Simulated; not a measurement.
# TiNi (P4/nmm): further runs, part 3 of 3

Earlier steps stand in the parts before.

## (6) Single point, PBEsol, collinear spin, ferromagnetic start

The input, input.yaml:

```yaml
crystal:
  lattice:
    - [3.821946, 0.0, 0.0]
    - [0.0, 3.821946, 0.0]
    - [0.0, 0.0, 3.63625]
  atoms:
    - { symbol: Ni, position: [0.0, 0.0, 0.0], spin: 2.0 }
    - { symbol: Ni, position: [0.5, 0.5, 0.0], spin: 2.0 }
    - { symbol: Ti, position: [0.5, 0.0, 0.519199], spin: 2.0 }
    - { symbol: Ti, position: [0.0, 0.5, 0.480801], spin: 2.0 }
hamiltonian:
  xc: pbesol
  pseudopotentials: { kind: paw }
magnetization:
  spin_polarized: true
  initial_magnetization: 8.0
  spin_locking: { lock_magnetization: hard }
kpoints:
  mp_grid: { grid: [6, 6, 6] }
scf:
  occupations: { method: fermi_dirac, width: 0.05 }
  lower_state_search: "off"
output:
  forces: true
  stress: true
  eigenvalues: true
  write_density: true
  write_potential: true
  elf: true
  volumetric_format: npy
```

Potentials or basis: built-in PAW.

On the command line:

```
$ dft run input.yaml --threads 2 --pin off --max-ram 5632MiB --backend cpu --events-out ev --progress --plain --runs-dir out
```

The program printed:

```text
Warning: output.stress: scf.convergence.dr2_threshold = 1e-7 eV (the SCF's general default) is looser than the 4e-10 eV advised for a printed stress (1e-10 eV for each atom of the cell: 4). What an SCF threshold leaves in a stress goes as its square root, and in the free energy as the threshold itself, and one threshold admits the most on a small cell: of the crystals measured, under no hybrid functional and no lock of the moments, on runs that ended without the residual-converged pass, on stresses that held no estimate of that error, the worst erred by over 100 MPa in a component at 1e-7 eV an atom and by under 5 at 1e-10. Set scf.convergence.dr2_threshold to 4e-10 eV or tighter. The threshold is an SCF's pass mark: one that does not reach it within its budget of iterations ends unconverged, or closes short of it on a stop that the run arms, and scf.convergence.dr2_threshold's page says what that costs each kind of run
Warning: RAYON_NUM_THREADS=2 ignored (pool sized by the plan → 2); use --threads N
Engine: dft, aarch64-unknown-linux-gnu
Pseudopotentials: kind: paw
Pseudopotential: Ni, paw, valence charge 18, recommended cutoff 420 eV (normal), Ni.paw
Pseudopotential: Ti, paw, valence charge 12, recommended cutoff 420 eV (normal), Ti.paw
Functional definition: PBEsol
  exchange = pbesol_x
  correlation = pbesol_c
Crystal: 4 atoms, lattice volume = 53.116 Å³
Basis set: ecut = 420 eV, 1029 PW (Γ), exchange–correlation on 54×54×50 points (8 copies of the dense FFT grid, shifted against one another)
Bands: 41, of which v1, the nominal top of the filled ones, is band 30 counted from 1 (29 counted from 0)
Symmetry: 16 space group operations
Space group: P4/nmm (ITA 129), of the structure as read, at distance tolerance 3.8e-5 Å
Magnetic group: BNS 129.411 (UNI 1071), of the structure as read, at distance tolerance 3.8e-5 Å
k-points: 40 of 216
Non-local potential: Ni, projectors of the file, l = 0: 3, l = 1: 2, l = 2: 3, l = 3: 1
Non-local potential: Ti, projectors of the file, l = 0: 3, l = 1: 2, l = 2: 3, l = 3: 1
PAW form: soft (Blöchl's): semilocal exchange-correlation on the pseudo side does not see the compensation charge
PAW frozen core: Ni, regenerated for the run's functional, and the local potential with it (the file was generated under x = pbe(κ = 0.804, μ = 0.2195149727645171), c = pbe(β = 0.06672455060314922))
PAW frozen core: Ti, regenerated for the run's functional, and the local potential with it (the file was generated under x = pbe(κ = 0.804, μ = 0.2195149727645171), c = pbe(β = 0.06672455060314922))
PAW one-centre angular grid: Ni, 590 points (default); XC on 64 Gauss nodes
PAW one-centre angular grid: Ti, 590 points (default); XC on 64 Gauss nodes
Initial density: superposition of atomic densities (chi_scale 0.1, normalization cell)
Starting moments: Σ|m| = 8 μB on 4 of 4 sites
Initial wavefunctions: pseudopotential atomic-orbital guess
Functional: x = pbesol(κ = 0.804, μ = 0.12345679012345678), c = pbesol(β = 0.046)
iter 1 solved again at ethr=2.80e-3 eV; its pass at ethr=3.10e-3 eV (dr2=1.68e0 eV) is discarded
SCF iter   1: F=—  HF=-16553.236563 eV  |F-HF|=—  |Δ(HF+E_count)|=         —  Δρ=6.74e-2 (↑6.74e-2 ↓4.56e-2)  dr2=1.68e0  dr2_m=1.07e0  M=8.000 μB ∫|m|=8.000 μB  β_m=0.30  ethr=2.80e-3  ⟨swp⟩=1.0  Hψ=13914  notcnv=0
preconditioner: auto → Kerker (q_TF=auto, 2.784 Å⁻¹)  [metal: Δε(μ)=0.006 eV  Ē_g=5.744 eV  σ=0.050 eV  W_gap=0.03  n_scr=18 (ndim 8)  ℏωp=27.0 eV  f_vac=0.000  D(μ)=7.17/eV (n_scr^D=96)]
spin=Collinear: Kerker preconditioning applied to the charge; magnetization (m = ρ↑ − ρ↓) channel mixes plain (no charge-response kernel on spin).
SCF iter   2: F=—  HF=-16553.430963 eV  |F-HF|=—  |Δ(HF+E_count)|=   1.94e-1  Δρ=6.14e-2 (↑3.97e-2 ↓6.14e-2)  dr2=4.82e-1  dr2_m=1.08e0  M=8.000 μB ∫|m|=8.000 μB  β_m=0.42  ethr=2.80e-3  ⟨swp⟩=2.0  Hψ=5144  notcnv=0
SCF iter   3: F=—  HF=-16553.667918 eV  |F-HF|=—  |Δ(HF+E_count)|=   2.37e-1  Δρ=3.30e-2 (↑3.30e-2 ↓2.37e-2)  dr2=1.29e-1  dr2_m=3.60e-1  M=8.000 μB ∫|m|=8.000 μB  β_m=0.62  ethr=8.03e-4  ⟨swp⟩=2.2  Hψ=5677  notcnv=0  defer=148
SCF iter   4: F=—  HF=-16553.882328 eV  |F-HF|=—  |Δ(HF+E_count)|=   2.14e-1  Δρ=2.39e-2 (↑5.63e-3 ↓2.39e-2)  dr2=1.81e-1  dr2_m=8.59e-2  M=8.000 μB ∫|m|=8.000 μB  β_m=0.74  ethr=2.15e-4  ⟨swp⟩=2.6  Hψ=5691  notcnv=0  defer=148
SCF iter   5: F=—  HF=-16553.881262 eV  |F-HF|=—  |Δ(HF+E_count)|=   1.07e-3  Δρ=2.67e-3 (↑2.04e-3 ↓2.67e-3)  dr2=5.89e-4  dr2_m=2.43e-3  M=8.000 μB ∫|m|=8.000 μB  β_m=0.86  ethr=2.15e-4  ⟨swp⟩=2.0  Hψ=4971  notcnv=0  defer=148
SCF iter   6: F=—  HF=-16553.882514 eV  |F-HF|=—  |Δ(HF+E_count)|=   1.25e-3  Δρ=1.92e-3 (↑1.42e-3 ↓1.92e-3)  dr2=3.84e-3  dr2_m=7.55e-5  M=8.000 μB ∫|m|=8.000 μB  β_m=0.88  ethr=9.82e-7  ⟨swp⟩=2.0  Hψ=5936  notcnv=0  defer=148
SCF iter   7: F=—  HF=-16553.882138 eV  |F-HF|=—  |Δ(HF+E_count)|=   3.76e-4  Δρ=4.03e-4 (↑2.65e-4 ↓4.03e-4)  dr2=1.47e-4  dr2_m=5.49e-6  M=8.000 μB ∫|m|=8.000 μB  β_m=0.80  ethr=9.82e-7  ⟨swp⟩=2.0  Hψ=4134  notcnv=0  defer=148
SCF iter   8: F=—  HF=-16553.882112 eV  |F-HF|=—  |Δ(HF+E_count)|=   2.64e-5  Δρ=7.04e-5 (↑2.67e-5 ↓7.04e-5)  dr2=2.13e-6  dr2_m=7.34e-7  M=8.000 μB ∫|m|=8.000 μB  β_m=0.90  ethr=2.45e-7  ⟨swp⟩=2.1  Hψ=3776  notcnv=0  defer=148
SCF iter   9: F=—  HF=-16553.882116 eV  |F-HF|=—  |Δ(HF+E_count)|=   3.97e-6  Δρ=2.62e-5 (↑2.42e-5 ↓2.62e-5)  dr2=4.98e-7  dr2_m=1.29e-7  M=8.000 μB ∫|m|=8.000 μB  β_m=0.86  ethr=3.55e-9  ⟨swp⟩=2.2  Hψ=4750  notcnv=0  defer=148
SCF iter  10: F=-16553.882116 eV  HF=-16553.882116 eV  |F-HF|=1.02e-8  |Δ(HF+E_count)|=   1.38e-7  Δρ=6.82e-6 (↑2.78e-6 ↓6.82e-6)  dr2=3.18e-8  dr2_m=5.26e-9  M=8.000 μB ∫|m|=8.000 μB  ethr=1.67e-10  ⟨swp⟩=9.0  Hψ=20844  notcnv=0
SCF 1 converged in 10 iterations: F = -16553.882116 eV  dr2 = 3.18e-8
SCF converged after 10 iterations
Stability checked in part: among states of this total moment the steps that led to this state did not find it unstable. No probe was made; neither looks for a lower state of another moment (fixed_total_moment; see scf.lower_state_search)
Magnetization: 8.0000 μB (34.0000 up, 26.0000 down)
Absolute magnetization: 8.0000 μB (∫|ρ↑−ρ↓|, with the PAW one-centre terms)
Spin contamination: 0.0042 ħ² per cell (⟨S²⟩ above its minimum at these occupations)
Per-site moments (μB) at R_I (Å): [(1.4075196870650375, 1.068400074672965), (1.4075196870650366, 1.068400074672965), (1.6671308774534834, 1.068400074672965), (1.667130877453483, 1.068400074672965)]
Free energy (F): -16553.882116 eV
Harris-Foulkes:  -16553.882116 eV  (|F-HF|=1.02e-8)
Internal energy: -16553.826528 eV  (E = F + TS)
E sigma→0 (E₀):  -16553.854322 eV
Entropy (-TS):   -0.055588 eV (-13.897 meV/atom)
Fermi energy:    16.447621 (↑ 18.266456, ↓ 14.628786) eV
--- Per-component energies (eV) ---
  E_band       = -883.802054
  E_kinetic    = 1120.043952
  E_local      = -9167.075839  (includes V_loc(G=0)·N_el)
  E_nonlocal   = 1293.784948
  E_hartree    = 3860.121703
  E_xc         = -365.230438
  E_vxc        = -465.563752  (∫ρ·V_xc dr)
  E_paw        = -5234.592728  (= ΣΔE_a)
  E_vpaw       = -1385.226477  (= ΣTr[D̂ρ^β])
  E_aug_tail   = 0.001209  (compensation charges beyond the density's cutoff)
  E_ewald      = -8061.552681
  E_core_change = 0.673346  (= ΣΔE_core)
  E_smearing   = -0.055588  (= −TS)
  E_closure    = -0.000000  (closes the sum)
  Σ components = -16553.882116   (vs F -16553.882116, Δ=0.00e0)
--- Forces (eV/Å), atoms counted from 1 ---
  atom   1  Ni     0.00000000     0.00000000     0.00000000
  atom   2  Ni     0.00000000     0.00000000     0.00000000
  atom   3  Ti     0.00000000     0.00000000    -0.89977461
  atom   4  Ti     0.00000000     0.00000000     0.89977461
  max |Σ_I F_I| component: 0.00e0 eV/Å
--- Stress (GPa, compression-positive) ---
       16.334495       0.000000       0.000000
        0.000000      16.334495       0.000000
        0.000000       0.000000      21.741576
  P = ⅓ Tr σ = 18.1369 GPa (181.369 kbar)
--- Band table (eV; the first three rows and the last of 80) ---
  k-point 0 ↑: bands = ["-88.2903", "-88.2833", "-48.9347", "-48.9347", "-48.8938", "-48.8938", "-48.5778", "-48.5694", "-39.7227", "-39.5210", "-16.4439", "-16.4439", "-16.1164", "-15.9441", "-15.8033", "-15.8033", "7.8544", "11.2322", "11.2827", "11.3258", "11.6091", "12.0736", "12.0736", "13.3984", "13.3984", "13.5167", "14.0139", "15.4032", "15.5140", "16.3493", "17.8728", "17.8728", "18.1864", "18.2690", "18.2690", "19.3925", "19.4426", "19.4426", "20.0854", "20.9912", "25.5679"]
  k-point 1 ↑: bands = ["-88.2903", "-88.2833", "-48.9347", "-48.9347", "-48.8938", "-48.8938", "-48.5783", "-48.5696", "-39.7213", "-39.5204", "-16.4438", "-16.4438", "-16.1330", "-15.9551", "-15.8032", "-15.8032", "8.2205", "11.3642", "11.4168", "11.5522", "11.6858", "12.1800", "12.1800", "13.4373", "13.4373", "13.5242", "14.0143", "15.1616", "15.3966", "15.6964", "16.3759", "16.3759", "18.2302", "19.0044", "19.1762", "19.1762", "20.0604", "20.0679", "20.0679", "20.9942", "24.4260"]
  k-point 2 ↑: bands = ["-88.2903", "-88.2833", "-48.9346", "-48.9346", "-48.8937", "-48.8937", "-48.5792", "-48.5701", "-39.7185", "-39.5191", "-16.4435", "-16.4435", "-16.1659", "-15.9769", "-15.8030", "-15.8030", "9.2204", "11.5045", "11.6570", "11.8544", "12.3074", "12.4622", "12.4622", "13.5202", "13.5202", "13.5391", "14.0151", "14.1306", "14.4406", "15.1166", "15.1166", "15.1471", "18.0704", "18.7030", "18.7030", "19.0074", "20.0055", "21.0000", "22.2275", "22.2275", "23.1492"]
  k-point 39 ↓: bands = ["-86.8723", "-86.8723", "-47.4847", "-47.4847", "-47.4342", "-47.4342", "-47.3335", "-47.3335", "-38.0749", "-38.0749", "-14.9526", "-14.9526", "-14.5257", "-14.5257", "-14.1767", "-14.1767", "12.3064", "12.3064", "12.9071", "12.9071", "14.2963", "14.2963", "14.4053", "14.4053", "14.5561", "14.5561", "16.3880", "16.3880", "16.5943", "16.5943", "17.8535", "17.8535", "18.1101", "18.1101", "20.1598", "20.1598", "21.0250", "21.0250", "21.1065", "21.1065", "24.7880"]
```

Wall time 7 s (2 threads of Arm Neoverse V2, shared host); peak memory 0.42 GiB.

What came out:

| Quantity | Value |
| --- | --- |
| Free energy | -16553.8821 eV |
| Pressure | 18.1 GPa |
| Largest force | 0.900 eV/Å |
| Net moment | 8.00 μB per cell |
| Absolute moment | 8.00 μB per cell |
| Site moments | Ni +1.41; Ti +1.67 μB |

Forces on the atoms (eV/Å):
```
Ni   0.000  0.000  0.000
Ni   0.000  0.000  0.000
Ti   0.000  0.000 -0.900
Ti   0.000  0.000  0.900
```

Stress tensor (GPa, compression positive):
```
16.33  0.00  0.00
 0.00 16.33  0.00
 0.00  0.00 21.74
```

Caveat: the total moment is fixed, so each spin has its own Fermi level; the PAW data sets come from PBE, with cores solved anew for the run's functional, which leaves a small shift of forces and pressure; the thresholds are loose for stress.

## (7) Summary

| fixed moment (μB) | pressure (GPa) | moment (μB) | largest force (eV/Å) |
| --- | --- | --- | --- |
| 3.0 | -1.9 | 3.00 | 0.21 |
| 4.0 | 0.6 | 4.00 | 0.20 |
| 5.0 | 3.6 | 5.00 | 0.28 |
| 6.0 | 7.3 | 6.00 | 0.45 |
| 8.0 | 18.1 | 8.00 | 0.90 |

Alike in all rows: task single point; level PBEsol; potentials or basis built-in PAW; spin collinear, ferromagnetic start; cell as given; k mesh 6 × 6 × 6; cutoff (eV) 420; smearing fermi-dirac 0.05 eV.

Caveats: the total moment is fixed, so each spin has its own Fermi level; the PAW data sets come from PBE, with cores solved anew for the run's functional, which leaves a small shift of forces and pressure; the thresholds are loose for stress.

Absolute energies hang on the potentials; compare differences alone.
